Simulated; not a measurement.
## How much do the gradients of SiO2 with Cl replacing O depend on the method?

Cell: a supercell of SiO2 (space group P6_322) built from a computed structure from the Materials Project (it need not be an observed phase), with the ions relaxed around the defect (PBE).

Space group P321 (No. 150); a = 8.7799, c = 8.5585 Å, γ = 120.00°.

```
site  Wyckoff  site symmetry       x       y       z
 Si1       2c            3..  0.0000  0.0000  0.7594
 Si2       2d            3..  0.3333  0.6667  0.6743
 Si3       2d            3..  0.6667  0.3333  0.6959
 Si7       6g              1  0.9978  0.3481  0.8189
 O13       6g              1  0.7990  0.2654  0.7542
 O14       6g              1  0.1404  0.9422  0.8009
 O15       6g              1  0.4749  0.6108  0.7300
  Cl       1b            32.  0.0000  0.0000  0.5000
 O29       2d            3..  0.3333  0.6667  0.4891
 O31       3e            .2.  0.0000  0.3953  0.0000
```

One atom of each set is listed.

First run. All values are calculated (DFT, PBE, plane waves and PAW, scalar-relativistic, 420 eV cutoff, Γ-centred 3×3×2 k-points, Fermi–Dirac smearing 0.01 eV, cell charge +1), not measured.

```tsv
site	V_zz (10²¹ V/m²)	η
Si1	7.98	0.00
Si2	-0.41	0.00
Si3	-0.48	0.00
Si7	1.88	0.36
O13	9.10	0.35
O14	9.77	0.12
O15	9.86	0.18
Cl	26.5	0.00
O29	9.90	0.00
O31	9.22	0.24
```

Second run. The same atoms and settings, except that the functional is r2SCAN and the cutoff is 500 eV.

**Question.** Given the first result, estimate the second.

**Answer.** 

```json
{"site": "Si1", "V_zz": "8.24", "η": "0.00", "change of V_zz": "+0.26"}
{"site": "Si2", "V_zz": "-0.39", "η": "0.00", "change of V_zz": "+0.02"}
{"site": "Si3", "V_zz": "-0.47", "η": "0.00", "change of V_zz": "+0.01"}
{"site": "Si7", "V_zz": "1.88", "η": "0.37", "change of V_zz": "0.00"}
{"site": "O13", "V_zz": "8.99", "η": "0.36", "change of V_zz": "-0.11"}
{"site": "O14", "V_zz": "9.69", "η": "0.12", "change of V_zz": "-0.08"}
{"site": "O15", "V_zz": "9.76", "η": "0.18", "change of V_zz": "-0.10"}
{"site": "Cl", "V_zz": "25.5", "η": "0.00", "change of V_zz": "-1.04"}
{"site": "O29", "V_zz": "9.79", "η": "0.00", "change of V_zz": "-0.11"}
{"site": "O31", "V_zz": "9.10", "η": "0.24", "change of V_zz": "-0.12"}
```

The largest change of V_zz is on Cl, from 26.5 to 25.5. In per cent, |V_zz| changes by 0 to +3 on Si, -1 on O, -4 on Cl (all sites that start above 0.5).

The defect repeats with the cell of 36 atoms, so it feels its images: sites between two images don't show the values beside a lone defect, and zeros or small values of η there can come from the images' arrangement. O and Si carry a gradient in the pure host already, so the values there aren't the defect's effect alone. The relaxation keeps the site symmetry 32 of the start, so the impurity can't leave its site, and an angle of 180° at it is imposed, not found; a start off the site could end lower. A uniform background compensates the cell's charge.

Time and hardware: of two timed runs behind this (inputs of 36 atoms), the shorter took 2.8 min of wall time and the longer 7.4 min, on one thread of Arm Neoverse V1. Launch command: `dft run input.yaml --threads 1 --pin off --max-ram 3072MiB --backend cpu --events-out ev --progress --plain --runs-dir out`. The machines were shared, and the program was a development build.
